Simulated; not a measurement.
A 3-atom cell of BaF2 started from a crystallographic database, relaxed with r2SCAN. Space group Fm-3m (No. 225), cubic; a = 6.194 Å in the conventional setting, 19.81 Å³ an atom. Ba has 8 F at 2.68 Å; F has 4 Ba at 2.68 Å.

The axes x, y and z are those of this cell:
```xyz
3
Lattice="0.0000 3.0972 3.0972 3.0972 0.0000 3.0972 3.0972 3.0972 0.0000" Properties=species:S:1:pos:R:3 pbc="T T T"
Ba    0.0000    0.0000    0.0000
F     1.5486    1.5486    1.5486
F     4.6457    4.6457    4.6457
```

Unstrained: The PBE gap is indirect, 6.840 eV (Γ–K (0.61 of the way from Γ) to Γ), below the direct gap of 6.940 eV at Γ. With r2SCAN the valence top lies at Γ–K (0.61 of the way from Γ) and the conduction bottom at Γ, 7.412 eV higher; the smallest vertical gap, at Γ, is 7.516 eV. HSE06 gives an indirect gap of 8.765 eV, from Γ–K (0.61 of the way from Γ) to Γ; the least direct gap is 8.876 eV at Γ. Meshes: PBE 8×8×8, r2SCAN 8×8×8, HSE06 6×6×6. Strains are changes of length per length. After each strain the atoms were relaxed again with r2SCAN within the symmetry that the strain leaves, so tilts or polar shifts that break it weren't tested; points keep the names that they have in the unstrained zone. Calculated for a static, non-magnetic cell.

Problem. Estimate what uniaxial +3.47 % along z, other directions held does to the gap.

Solution. PBE: the gap goes from 6.840 to 6.651 eV (-0.189 eV); the edges go from Γ–K (0.61) → Γ to (-0.042, 0.198, -0.240) → Γ. r2SCAN: the gap goes from 7.412 to 7.230 eV (-0.182 eV); the edges go from Γ–K (0.61) → Γ to (-0.042, 0.198, -0.240) → Γ. HSE06: the gap goes from 8.765 to 8.574 eV (-0.191 eV); the edges go from Γ–K (0.61) → Γ to (-0.042, 0.198, -0.240) → Γ. The r2SCAN energy rises by 6.7 meV an atom.

Problem. One strain changed the r2SCAN stress by xx -5.95, yy -5.95, zz -3.32 GPa (compression positive) and the gap by -0.590 eV (PBE), -0.569 eV (r2SCAN), -0.600 eV (HSE06). Which kind of strain was it, and roughly how large?

Solution. Biaxial +5.42 % in x and y, z held. The pattern of the stress gives the kind; the size needs the stiffness, so it is an estimate.

Spin-orbit coupling is left out.

Where an edge lies off the special points, it is a point of the mesh or the k point where a search put PBE's edge or least direct gap, reused for the other functionals, whose own edges may lie a little apart.

Coordinates of k points refer to the reciprocal vectors of the primitive cell of the runs.

The meshes of the hybrids are coarse, so their gaps aren't converged to the digits shown.

Wall-clock times with 3 atoms in the input: PBE single point (3 runs), 0.65 to 1.7 s each; r2SCAN single point (3 runs), 1.5 to 3.6 s each; HSE06 single point (3 runs), 29 to 54 s each. They ran on 4 threads of Arm Neoverse V1 or Arm Neoverse V2. Launch command: `dft run input.yaml --threads 4 --pin off --max-ram 5529MiB --backend cpu --events-out ev --progress --plain --runs-dir out`. This isn't a like-for-like benchmark. The hosts were shared, and the program was a development build.
